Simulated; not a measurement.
Crystal: GdNi.

```
Gd Ni
1.0
     1.88900   -5.18250    0.00000
     1.88900    5.18250    0.00000
     0.00000    0.00000    4.22100
Gd Ni
2 2
Direct
  0.14000 0.86000 0.75000
  0.86000 0.14000 0.25000
  0.42800 0.57200 0.75000
  0.57200 0.42800 0.25000
```

Base run:

- Program: an electronic-structure code
- Functional: PBEsol
- Potentials or basis: built-in PAW
- Cutoff: 420 eV
- Density cutoff: 1680 eV
- k mesh: 8 × 8 × 6
- Occupations: fermi-dirac, width 0.05 eV
- Spin: collinear spin, ferromagnetic start
- Starting moments: [7.0, 7.0, 1.0, 1.0] μB

Its results: band gap on the k mesh none (metal or under the smearing width); pressure -4.5 GPa; net moment 14.42 μB per cell; site moments Gd +6.99; Ni -0.03 μB; largest force 0.236 eV/Å.

The run is repeated on the same cell with these changes: functional from PBEsol to BLYP. What comes out?

Band gap on the k mesh none (metal or under the smearing width); pressure 3.3 GPa; net moment 14.29 μB per cell; site moments Gd +6.95; Ni -0.00 μB; largest force 0.181 eV/Å.

BLYP binds less tightly than PBEsol, so the same cell stands under more pressure.

Caveats: spin-orbit coupling is left out, which moves the levels of the heavy elements; without U or exact exchange the f levels are misplaced, which can close gaps and shift moments and volumes; the PAW data sets come from PBE, with cores solved anew for the run's functional, which leaves a small shift of forces and pressure; the potentials were made for another functional, which shifts forces and pressure (some runs).

Not every run made on this cell is shown here.

Wall times with 4 atoms in the input: BLYP band structure, 36 s on 2 threads of Intel Xeon Platinum 8488C (Sapphire Rapids); PBEsol band structure, 52 s on 2 threads of Intel Xeon Platinum 8259CL (Skylake/Cascade Lake). Launch command: `dft run input.yaml --threads 2 --pin off --max-ram 5632MiB --backend cpu --events-out ev --progress --plain --runs-dir out`. The times give a sense of scale, and aren't a controlled comparison. The hosts were shared, and the program was a development build.
